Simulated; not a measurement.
## Calculated with an electronic-structure code: Sr$_{2}$ZnN$_{2}$, settings compared

Launch command:

```bash
dft run input.yaml --threads 1 --pin off --max-ram 2560MiB --backend cpu --events-out ev --progress --plain --runs-dir out
```

The input file (plane waves):

```yaml
crystal:
  lattice:
    - [0.0, 3.905728, 0.0]
    - [3.905728, 0.0, 0.0]
    - [1.952864, 1.952864, -6.549548]
  atoms:
    - { symbol: Sr, position: [0.3409, 0.3409, 0.3182] }
    - { symbol: Sr, position: [0.6591, 0.6591, 0.6818] }
    - { symbol: Zn, position: [0.0, 0.0, 0.0] }
    - { symbol: "N", position: [0.1449, 0.1449, 0.7102] }
    - { symbol: "N", position: [0.8551, 0.8551, 0.2898] }
  symmetry: { tolerance: 0.0003 }
kpoints:
  mp_grid: { grid: [5, 5, 5], shift: [0, 0, 0] }
magnetization:
  spin_polarized: false
scf:
  occupations: { method: fermi_dirac }
hamiltonian:
  pseudopotentials: { kind: paw }
  xc: pbe
basis:
  ecutwfc: 420
output:
  forces: true
  stress: true
  eigenvalues: true
relax:
  max_steps: 40
  cell: {}
```

Origin of the cell: a database entry, scaled a little.

The smearing width isn't typed, so it takes its default of 0.1 eV.

Output of this run (shortened):

```
Pseudopotentials: kind: paw
Pseudopotential: Sr, paw, valence charge 10, recommended cutoff 420 eV (normal), Sr.paw
Pseudopotential: Zn, paw, valence charge 12, recommended cutoff 420 eV (normal), Zn.paw
Pseudopotential: N, paw, valence charge 5, recommended cutoff 420 eV (normal), N.paw
Functional definition: PBE
  exchange = pbe_x(kappa = kappa, mu = beta*pi^2/3)
  correlation = pbe_c(beta = beta)
Crystal: 5 atoms, lattice volume = 99.911 Å³
Basis set: ecut = 420 eV, 1929 PW (Γ), exchange–correlation on 54×54×96 points (8 copies of the dense FFT grid, shifted against one another)
Bands: 26, of which v1, the nominal top of the filled ones, is band 21 counted from 1 (20 counted from 0)
Symmetry: 16 space group operations
Space group: I4/mmm (ITA 139), of the structure as read, at distance tolerance 1.4e-3 Å
[… 7 lines left out …]
Initial density: superposition of atomic densities (neutral atoms: chi_scale 0, normalization atom), corrected by the library's trained network
Functional: x = pbe(κ = 0.804, μ = 0.219515), c = pbe(β = 0.066725)
SCF iter   1: F=—  HF=-11178.226151 eV  Δρ=7.39e-4  dr2=2.45e-4
SCF iter   2: F=—  HF=-11178.226650 eV  Δρ=4.67e-4  dr2=1.80e-4
SCF iter   3: F=—  HF=-11178.226798 eV  Δρ=1.84e-4  dr2=2.49e-5
SCF iter   4: F=—  HF=-11178.226881 eV  Δρ=9.44e-5  dr2=6.28e-6
SCF iter   5: F=—  HF=-11178.226882 eV  Δρ=3.44e-5  dr2=8.84e-7
SCF iter   6: F=—  HF=-11178.226882 eV  Δρ=1.22e-5  dr2=1.64e-7
SCF iter   7: F=-11178.226882 eV  HF=-11178.226882 eV  Δρ=4.65e-6  dr2=3.15e-8
relax step   1: F+E_penalty+E_count = -11178.226882 eV  Δ(F+E_penalty+E_count) = +0.000e0 eV  max|allowed force component| = 7.331e-1 eV/Å  Δτ_max = 0.0000 Å  P = -2.931 GPa  Ω = 99.911 Å³  ( […]
relax step   2: F+E_penalty+E_count = -11178.246252 eV  Δ(F+E_penalty+E_count) = -1.937e-2 eV  max|allowed force component| = 5.908e-1 eV/Å  Δτ_max = 0.0283 Å  P = +1.348 GPa  Ω = 94.222 Å³ […]
relax step   3: F+E_penalty+E_count = -11178.281716 eV  Δ(F+E_penalty+E_count) = -3.546e-2 eV  max|allowed force component| = 3.769e-1 eV/Å  Δτ_max = 0.0517 Å  P = +0.070 GPa  Ω = 95.870 Å³ […]
relax step   4: F+E_penalty+E_count = -11178.290701 eV  Δ(F+E_penalty+E_count) = -8.985e-3 eV  max|allowed force component| = 9.613e-2 eV/Å  Δτ_max = 0.0264 Å  P = -0.050 GPa  Ω = 96.923 Å³ […]
relax step   5: F+E_penalty+E_count = -11178.291882 eV  Δ(F+E_penalty+E_count) = -1.181e-3 eV  max|allowed force component| = 1.403e-3 eV/Å  Δτ_max = 0.0064 Å  P = +0.007 GPa  Ω = 96.650 Å³ […]
relax step   6: F+E_penalty+E_count = -11178.288478 eV  Δ(F+E_penalty+E_count) = +3.404e-3 eV  max|allowed force component| = 1.347e-3 eV/Å  Δτ_max = 0.0000 Å  P = -0.049 GPa  Ω = 96.650 Å³  stress off target by 5.54e-2 GPa […]
relax step   7: F+E_penalty+E_count = -11178.288573 eV  Δ(F+E_penalty+E_count) = -9.531e-5 eV  max|allowed force component| = 1.167e-4 eV/Å  Δτ_max = 0.0001 Å  P = -0.000 GPa  Ω = 96.583 Å³ […]
relax step   8: F+E_penalty+E_count = -11178.288453 eV  Δ(F+E_penalty+E_count) = +1.208e-4 eV  max|allowed force component| = 1.246e-4 eV/Å  Δτ_max = 0.0000 Å  P = -0.001 GPa  Ω = 96.583 Å³  stress off target by 2.52e-3 GPa […]
SCF 8 converged in 6 iterations: F = -11178.288453 eV  dr2 = 7.88e-13
basis re-selected at this cell: Δ(F+E_penalty+E_count) = +1.208e-4 eV, ΔP = -0.001 GPa vs the last step (what re-selecting the basis moved, of the pressure what is left beyond the Pulay corre […]
SCF converged after 6 iterations
Free energy (F): -11178.288453 eV
Harris-Foulkes:  -11178.288453 eV  (|F-HF|=3.64e-12)
Internal energy: -11178.286854 eV  (E = F + TS)
E sigma→0 (E₀):  -11178.287653 eV
Entropy (-TS):   -0.001598 eV (-0.320 meV/atom)
Fermi energy:    8.540325 eV
--- Per-component energies (eV) ---
  E_band       = -128.893356
  E_kinetic    = 879.232653
  E_local      = -3533.066232  (includes V_loc(G=0)·N_el)
  E_nonlocal   = 1102.925193
  E_hartree    = 1228.235094
  E_xc         = -606.248163
  E_vxc        = -531.553869  (∫ρ·V_xc dr)
  E_paw        = -7463.445507  (= ΣΔE_a)
  E_vpaw       = -502.901059  (= ΣTr[D̂ρ^β])
  E_aug_tail   = -0.000197  (compensation charges beyond the density's cutoff)
  E_ewald      = -2785.919697
  E_smearing   = -0.001598  (= −TS)
  Σ components = -11178.288453   (vs F -11178.288453, Δ=0.00e0)
--- Forces (eV/Å), atoms counted from 1 ---
  atom   1  Sr     0.000000     0.000000     0.000025
  atom   2  Sr     0.000000     0.000000    -0.000025
  atom   3  Zn     0.000000     0.000000     0.000000
  atom   4  N      0.000000     0.000000     0.000125
  atom   5  N      0.000000     0.000000    -0.000125
  max |Σ_I F_I| component: 0.0 eV/Å
--- Stress (GPa, compression-positive) ---
       -0.002518       0.000000       0.000000
        0.000000      -0.002518       0.000000
        0.000000       0.000000       0.001739
  P = ⅓ Tr σ = -0.0011 GPa (-0.011 kbar)
--- Relaxed structure (6 steps of the walk, 6 accepted, 2 SCFs on fresh bases) ---
  F+E_penalty+E_count = -11178.288453 eV   max|allowed force component| = 1.246e-4 eV/Å   (the final SCF, on the basis selected at the relaxed cell)
  cell:  # Å, volume = 96.5832 Å³
    - [0.0, 3.877780, 0.0]
    - [3.877780, 0.0, 0.0]
    - [1.938890, 1.938890, -6.422962]
  atoms:
    - { symbol: Sr, position: [0.341170, 0.341170, 0.317660] }
    - { symbol: Sr, position: [0.658830, 0.658830, 0.682340] }
    - { symbol: Zn, position: [0.0, 0.0, 0.0] }
    - { symbol: N, position: [0.143178, 0.143178, 0.713645] }
    - { symbol: N, position: [0.856822, 0.856822, 0.286355] }
```

The same input was run again with these changes:

1. `magnetization` { spin_polarized: false } → { spin_polarized: true } (starts: random); `accuracy` default → medium; typed moments: Sr1 4, Sr2 1, Zn3 2, N4 -4, N5 -0.5
2. `relax.f_tol` default → 0.02; `relax.max_displacement` default → 0.5; `scf.mixing.preconditioner` default → kerker_dos
3. `crystal.symmetry` { tolerance: 0.0003 } → { detect: false }; `kpoints.mp_grid.shift` [0, 0, 0] → [0.5, 0.5, 0.5]; `basis.xc_grid` default → 4
4. `scf.occupations.method` fermi_dirac → gaussian; `scf.occupations.width` default → 0.001

```csv
run,end,SCF iterations,volume (Å³/atom),max force component (eV/Å),moment (μB),ΔE(σ→0) (meV/atom)
base,converged,51,19.32,0.000,–,0
1,converged,84,19.32,0.001,0.00,0.00
2,converged,51,19.32,0.001,–,0.00
3,converged,43,19.32,0.002,–,-0.74
4,converged,51,19.32,0.000,–,-0.11
```

Energies are compared only where functional, datasets, charge and starting cell are the same.

Caveats of the base run: the relaxation held the start's symmetry, so the end may be a saddle point.

Run 1: a starting moment was lost.
Run 3: the displaced walk ended near the symmetry of the start; the program displaced the start to leave a saddle point.

The base run took 28 s on 1 thread of Intel(R) Xeon(R) Platinum 8488C (Sapphire Rapids), on a shared host, peak memory 0.43 GiB, from the program's own first density.
